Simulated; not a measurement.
Method: DFT PBE, scalar-relativistic, plane waves, PAW. All cells share a 420 eV cutoff and Γ-centred k meshes spaced at most about 0.3 Å⁻¹ (about 0.25 or finer for metals, 2π included). No spin polarisation.

All energies are static (0 K, no zero-point motion).

Task: Which of these relaxed structures of Ti₄Ru is the lowest in energy?
A.

```cif
data_structure
_symmetry_space_group_name_H-M 'Im-3m'
_symmetry_Int_Tables_number 229
_cell_length_a 5.8261
_cell_length_b 5.8261
_cell_length_c 5.8261
_cell_angle_alpha 90.000
_cell_angle_beta 90.000
_cell_angle_gamma 90.000
_cell_volume 197.76
loop_
_atom_site_label
_atom_site_type_symbol
_atom_site_symmetry_multiplicity
_atom_site_Wyckoff_symbol
_atom_site_fract_x
_atom_site_fract_y
_atom_site_fract_z
_atom_site_occupancy
Ti1 Ti 8 c 0.25000 0.25000 0.25000 1
Ru1 Ru 2 a 0.00000 0.00000 0.00000 1
```

B.

```cif
data_structure
_symmetry_space_group_name_H-M 'P6/mmm'
_symmetry_Int_Tables_number 191
_cell_length_a 4.3964
_cell_length_b 4.3964
_cell_length_c 5.3006
_cell_angle_alpha 90.000
_cell_angle_beta 90.000
_cell_angle_gamma 120.000
_cell_volume 88.72
loop_
_atom_site_label
_atom_site_type_symbol
_atom_site_symmetry_multiplicity
_atom_site_Wyckoff_symbol
_atom_site_fract_x
_atom_site_fract_y
_atom_site_fract_z
_atom_site_occupancy
Ti1 Ti 4 h 0.33333 0.66667 0.74015 1
Ru1 Ru 1 b 0.00000 0.00000 0.50000 1
```

Result: A. The other, B, lies 93 meV/atom higher. Forms: A Im-3m; B P6/mmm. Counting all near atoms (those within 1.25 times the shortest distance at each site; a plus sign parts nearer from farther groups): A has Ti 2+6, Ru 8; B has Ti 8, Ru 12. Both come from invented guesses. The lowest form computed isn't among them: it has Ti and Ru ordered on bcc sites, space group Fmmm (No. 69), 16.4 Å³/atom, is reached from a Materials Project cell and lies 0.58 eV/atom below the best shown. Even the lowest of the cells shown lies +0.46 eV/atom against the elements.

Cells relaxed within their symmetry can be saddle points. Some structure types and database cells were kept out of the candidates from the start, so a known form may be missing.
